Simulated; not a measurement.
# InTe: pressure and energy less free atoms against volume scale

Results calculated with an electronic-structure code, not measured. Periodic Kohn-Sham DFT of a crystal at fixed atoms, scaled to volume_scale times the given cell; pressure positive in compression, energy less spherical unpolarised free atoms, largest_vzz the field gradient of largest size among the nuclei.

The cell before it is scaled or strained (space group Pm-3m, No. 221):
```
InTe
1.0
      3.8824     0.0000     0.0000
      0.0000     3.8824     0.0000
      0.0000     0.0000     3.8824
In Te
1 1
Direct
  0.00000 0.00000 0.00000
  0.50000 0.50000 0.50000
```

Settings of every row: method all-electron LAPW; functional PBEsol; relativity scalar; k mesh 11x11x11; filling fermi-dirac; smearing width 0.05 eV; basis error target 0.5 meV/atom; nucleus gaussian.

Atom start moment: 0 on all atoms.

Limits: no spin-orbit coupling on heavy atoms; the cell comes from a prototype or a list of computed structures and needn't be the stable phase.

```csv
row,volume scale,V (Å³/atom),pressure (GPa),energy less free atoms (eV/atom)
1,0.95,27.797,-0.86,-3.3314
2,0.975,28.528,-1.834,-3.3252
3,1,29.259,-2.676,-3.3149
4,1.025,29.991,?,?
5,1.05,30.723,-4.087,-3.2837
```

Question: what pressure and energy less free atoms should row 4 give?

Worked fit of pressure. Take u = (V_r/V)^(2/3) − 1 with V_r = 28.893 Å³ an atom, which is twice the finite (Eulerian) strain; such expansions in the strain, on which the Birch-Murnaghan equation of state is built, carry the rest volume and the bulk modulus. The shown rows have u = 0.02612, 0.00851, -0.00836, -0.04011. Least squares give pressure = −2.2673 + 50.468 × u + 127.63 × u² GPa; a straight line predicts inner rows, each left out in turn, worse (root mean square 0.087 against 0.011 GPa). The rows lie off it by 0.002, -0.005, 0.004, -0.001 (root mean square 0.0034 GPa). The withheld row has u = -0.02456, so the fit gives −2.2673 + 50.468 × (-0.02456) + 127.63 × (-0.02456)² = -3.430 GPa.

The calculation gave -3.432 GPa. The fit lies 0.002 GPa (0.062 % of the column's range) above it; its largest miss of a shown row is 0.005 GPa.

Worked fit of energy less free atoms. Take u = (V_r/V)^(2/3) − 1 with V_r = 28.893 Å³ an atom, which is twice the finite (Eulerian) strain; such expansions in the strain, on which the Birch-Murnaghan equation of state is built, carry the rest volume and the bulk modulus. The shown rows have u = 0.02612, 0.00851, -0.00836, -0.04011. Least squares give energy less free atoms = −3.32055 − 0.6137 × u + 7.6 × u² eV/atom; a straight line predicts inner rows, each left out in turn, worse (root mean square 0.0052 against 3.9e-05 eV/atom). All shown rows lie on it to the printed digit. The withheld row has u = -0.02456, so the fit gives −3.32055 − 0.6137 × (-0.02456) + 7.6 × (-0.02456)² = -3.3009 eV/atom.

The calculation gave -3.3009 eV/atom. The fit meets it to the printed digit.

Run times: 5 timed runs behind this (inputs of 2 atoms) needed 13 to 26 s of wall time each (median 13 s), on one thread of Arm Neoverse V2. Launch command: `dft run input.yaml --threads 1 --pin off --max-ram 2048MiB --backend cpu --events-out ev --progress --plain --runs-dir out`. The hosts were shared, so the times are rough. The program was a development build.
